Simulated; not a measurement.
# LaAgSb2: the cost of one run

Program: an electronic-structure code. Level of theory: DFT PBE, scalar-relativistic, plane waves, PAW. These are calculated values, not measurements.

1 further run of the same task is left out (set aside as unsound or not needed).

### 1 Starting point

Symmetry: P4/nmm, No. 129, tetragonal system. Conventional cell: a = 4.445 Å, b = 4.445 Å, c = 10.882 Å, α = 90.00°, β = 90.00°, γ = 90.00°. Around La (site symmetry 4mm) lie 8 Sb at 3.29 to 3.42 Å and 4 Ag at 3.61 Å. Around Ag (site symmetry -4m2) lie 4 Sb at 2.90 Å and 4 Ag at 3.14 Å. Sb (site symmetry 4mm) has 4 Ag at 2.90 Å and 4 La at 3.29 Å as nearest neighbours. Sb (site symmetry -4m2) has 4 Sb at 3.14 Å and 4 La at 3.42 Å as nearest neighbours.

As a file:

```xyz
8
Lattice="4.4447 0.0000 0.0000 0.0000 4.4447 0.0000 0.0000 0.0000 10.8824" Properties=species:S:1:pos:R:3 pbc="T T T"
La    0.0000    2.2224    2.8453
La    2.2224    0.0000    8.0371
Ag    0.0000    0.0000    0.0000
Ag    2.2224    2.2224    0.0000
Sb    0.0000    2.2224    9.0243
Sb    2.2224    0.0000    1.8581
Sb    0.0000    0.0000    5.4412
Sb    2.2224    2.2224    5.4412
```

It goes back to an entry of the Materials Project.

It is the result of an earlier relaxation at this level (volume 26.87 Å³/atom; gap on the mesh: none (metal)).

### 2 Zone-centre modes

The input, input.yaml:

```yaml
crystal:
  lattice:
    - [4.444702812, 0.0, 0.0]
    - [0.0, 4.444702812, 0.0]
    - [0.0, 0.0, 10.8823699852]
  atoms:
    - { symbol: La, position: [0.0, 0.5, 0.2614572407] }
    - { symbol: La, position: [0.5, 0.0, 0.7385427593] }
    - { symbol: Ag, position: [0.0, 0.0, 0.0] }
    - { symbol: Ag, position: [0.5, 0.5, 0.0] }
    - { symbol: Sb, position: [0.0, 0.5, 0.829255271] }
    - { symbol: Sb, position: [0.5, 0.0, 0.170744729] }
    - { symbol: Sb, position: [0.0, 0.0, 0.5] }
    - { symbol: Sb, position: [0.5, 0.5, 0.5] }
basis:
  ecutwfc: 420
kpoints:
  mp_grid: { grid: [4, 4, 2] }
hamiltonian:
  xc: pbe
scf:
  occupations: { method: fermi_dirac, width: 0.15 }
output:
  eigenvalues: true
phonons:
  method: dfpt
  eigenvectors: true
```

Started as:

```bash
dft run input.yaml --threads 1 --pin off --max-ram 2560MiB --backend cpu --events-out ev --progress --plain --runs-dir out
```

What time and memory should one allow on 1 thread of Arm Neoverse V1, shared host?

About 6.6 min, with a peak of 1.3 GiB.
